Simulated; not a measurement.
Theory: DFT PBE, scalar-relativistic, plane waves, PAW. Settings: cutoff 420 eV, Γ-centred meshes spaced at most about 0.3 Å⁻¹ (2π included), Gaussian smearing. No spin polarisation.

These are static total energies at zero pressure.

Two relaxed structures of BaF2:

1. Space group Fm-3m (No. 225), cubic, a = 6.245 Å. Ba has 8 F at 2.70 Å; F is surrounded by 4 Ba at 2.70 Å and 6 F at 3.12 Å.

2. Space group P6_3/mmc (No. 194), hexagonal, a = 4.415 Å, c = 6.279 Å. Around Ba lie 3 F at 2.55 Å and 8 F at 2.99–3.14 Å; F on a site of symmetry -3m is surrounded by 8 F at 2.99–3.14 Å and 6 Ba at 2.99 Å; around F on a site of symmetry -6m2 lie 3 Ba at 2.55 Å, 6 F at 2.99 Å and 2 Ba at 3.14 Å.

Problem. Which is lower in energy, and by how much?

Solution. Cell 1 is lower, by 137 meV/atom. Cell 1 has the fluorite type, space group Fm-3m (No. 225), 20.3 Å³/atom and a gap of 6.75 eV on its mesh; cell 2 has space group P6_3/mmc (No. 194), 17.7 Å³/atom and a gap of 6.04 eV. Counting F atoms around Ba (those within 1.25 times the shortest such distance or 1.15 times the sum of covalent radii; a plus sign parts nearer from farther groups), cell 1 has Ba 8 and cell 2 has Ba 3+8. The lower one is the more open, so pressure narrows the difference. Origin: cell 1, reached from a cell as deposited in COD, among other starts; cell 2, reached from a Materials Project cell. Checks on cell 1: no imaginary mode on a 2×2×2 q mesh.

Kohn–Sham gaps at this level usually fall short of measured ones.
